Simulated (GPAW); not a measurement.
Crystal: TaS2.

```
CELL_PARAMETERS angstrom
3.33852 0.00000 0.00000
-1.66926 2.89124 0.00000
0.00000 0.00000 12.55107
ATOMIC_POSITIONS crystal
Ta 0.00000 0.00000 0.75000
Ta 0.00000 0.00000 0.25000
S 0.33333 0.66667 0.37347
S 0.66667 0.33333 0.62653
S 0.66667 0.33333 0.87347
S 0.33333 0.66667 0.12653
```

The cell is a database's computed one.

```yaml
Program: GPAW 26.7.0
Task: relaxation of cell and atoms
Functional: PW91
Dispersion: D3(BJ)
Potentials_or_basis: PAW data sets generated in the run's folder for this functional
Cutoff: 600 eV
Basis: pw
k_mesh: 6 × 6 × 2
Occupations: fermi-dirac, width 0.05 eV
Spin: no spin polarisation
```

At the start: pressure -0.6 GPa; volume 20.19 Å³/atom.

**Question.** How do energy, volume and symmetry change on relaxing?

**Answer.** Over 13 steps the energy falls by 8.5 meV/atom and the volume is 18.98 Å³/atom (-6.0 %); space group P6_3/mmc (No. 194, to 0.05 Å).

Step by step:
```tsv
step	energy change (eV)	largest force (eV/Å)	pressure (GPa)	volume (Å³)
1	0.0000	0.2788	-0.55	121.15
2	-0.0052	0.2062	-0.82	121.09
3	-0.0159	0.0327	-1.58	120.67
4	-0.0183	0.0581	-1.54	120.40
5	-0.0265	0.0779	-0.81	118.85
6	-0.0286	0.0217	-0.26	118.24
7	-0.0294	0.0365	0.10	117.96
8	-0.0301	0.0754	0.31	117.76
9	-0.0325	0.1460	0.66	117.22
10	-0.0372	0.2136	1.01	116.15
11	-0.0439	0.2222	1.10	114.62
12	-0.0490	0.1322	0.66	113.86
13	-0.0513	0.0233	0.09	113.91
```

Final structure:
```xyz
6
Lattice="3.3133 0.0000 0.0000 -1.6566 2.8694 0.0000 0.0000 0.0000 11.9817" Properties=species:S:1:pos:R:3 pbc="T T T"
Ta    0.0000    0.0000    8.9863
Ta    0.0000    0.0000    2.9954
S     0.0000    1.9129    4.5630
S     1.6566    0.9565    7.4187
S     1.6566    0.9565   10.5539
S     0.0000    1.9129    1.4278
```

Caveat: the k mesh is coarse (spacing up to 0.36 Å⁻¹), so the values aren't converged; the real-space grid changes only in steps as the cell moves.

The PW91+D3(BJ) cell relaxation behind this (6 atoms in its input) took 2.9 min on one thread of AMD EPYC 9R45 (Zen 5). The host was shared with other jobs, which can slow a run.
